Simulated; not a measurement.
## LaSb: the change of pressure with volume scale

Periodic Kohn-Sham DFT of a crystal at fixed atoms, scaled to volume_scale times the given cell; pressure positive in compression, energy less spherical unpolarised free atoms, largest_vzz the field gradient of largest size among the nuclei. The results are calculated, by an electronic-structure code.

The cell before it is scaled or strained (space group Fm-3m, No. 225):
```
CELL_PARAMETERS angstrom
0.00000 3.24500 3.24500
3.24500 0.00000 3.24500
3.24500 3.24500 0.00000
ATOMIC_POSITIONS crystal
La 0.00000 0.00000 0.00000
Sb 0.50000 0.50000 0.50000
```

Settings of every row: method frozen-core PAW; functional PBE; relativity scalar; k mesh 10x10x10; filling fermi-dirac; smearing width 0.05 eV; wave cutoff 420 eV; paw set soft_2.

Atom start moment: 0 on all atoms.

Limits: no spin-orbit coupling on heavy atoms.

| row | volume scale | V (Å³/atom) | pressure (GPa) |
| --- | --- | --- | --- |
| 1 | 0.9405 | 32.137 | 5.521 |
| 2 | 0.98 | 33.487 | 2.721 |
| 3 | 1 | 34.17 | 1.499 |
| 4 | 1.02 | 34.853 | ? |
| 5 | 1.06 | 36.22 | -1.513 |

Question: what pressure should row 4 give?

Worked fit of pressure. Take u = (V_r/V)^(2/3) − 1 with V_r = 33.829 Å³ an atom, which is twice the finite (Eulerian) strain; such expansions in the strain, on which the Birch-Murnaghan equation of state is built, carry the rest volume and the bulk modulus. The shown rows have u = 0.0348, 0.0068, -0.00666, -0.04451. Least squares give pressure = 2.0937 + 90.825 × u + 220.06 × u² GPa; a straight line predicts inner rows, each left out in turn, worse (root mean square 0.22 against 0.00095 GPa). All shown rows lie on it to the printed digit. The pressure vanishes at u = -0.0245, or V = 35.11 Å³ an atom, and there the bulk modulus at fixed shape and fractions is B = −V dP/dV = (2/3)(1 + u) dP/du = 52.1 GPa. The withheld row has u = -0.01968, so the fit gives 2.0937 + 90.825 × (-0.01968) + 220.06 × (-0.01968)² = 0.391 GPa.

The calculation gave 0.392 GPa. The fit lies 0.001 GPa (0.014 % of the column's range) below it, one unit of the last digit.

Cost: 5 timed runs behind this (inputs of 2 atoms) took 7.6 to 23 s of wall time each (median 8.4 s), on one thread (processor not recorded). The program was a development build.
